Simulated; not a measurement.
## HfPt (Pm-3m) under several functionals

Plane-wave DFT with scalar-relativistic PAW potentials. The same structure was relaxed (cell and atoms, symmetry kept) in separate runs at each level. No spin polarisation.

```csv
level,cutoff (eV),k mesh,V (Å³/atom),a (Å),B0 (GPa)
LDA,420,12×12×12,17.431,3.267,–
r2SCAN,500,12×12×12,18.209,3.315,–
PBE,420,12×12×12,18.540,3.335,178
```

Problem. Where does PBE+D3(BJ) (420 eV, k mesh 12×12×12) fall?

Solution. V (Å³/atom) 17.988, a (Å) 3.301. Its volume is between those of LDA and r2SCAN. The usual order of volumes, LDA < PBE, holds here (17.431, 18.540 Å³/atom). As a rule LDA overbinds; PBE's gradient term for exchange weakens bonds. Adding D3 to PBE changes the volume by -3.0 %; the term is attractive, so it pulls cells in. In metals the pairwise form ignores screening by the conduction electrons and often pulls in too far. r2SCAN lies 1.8 % under PBE in volume.

Spin–orbit coupling is left out, which can shift energies with elements as heavy as these.

Cost: 11 of the runs behind this (inputs of 2 atoms) needed 3.9 to 30 s of wall time each (median 4.4 s), on 1 to 2 threads of Arm Neoverse V1 (where recorded). Some hosts were shared, and the program was a development build.
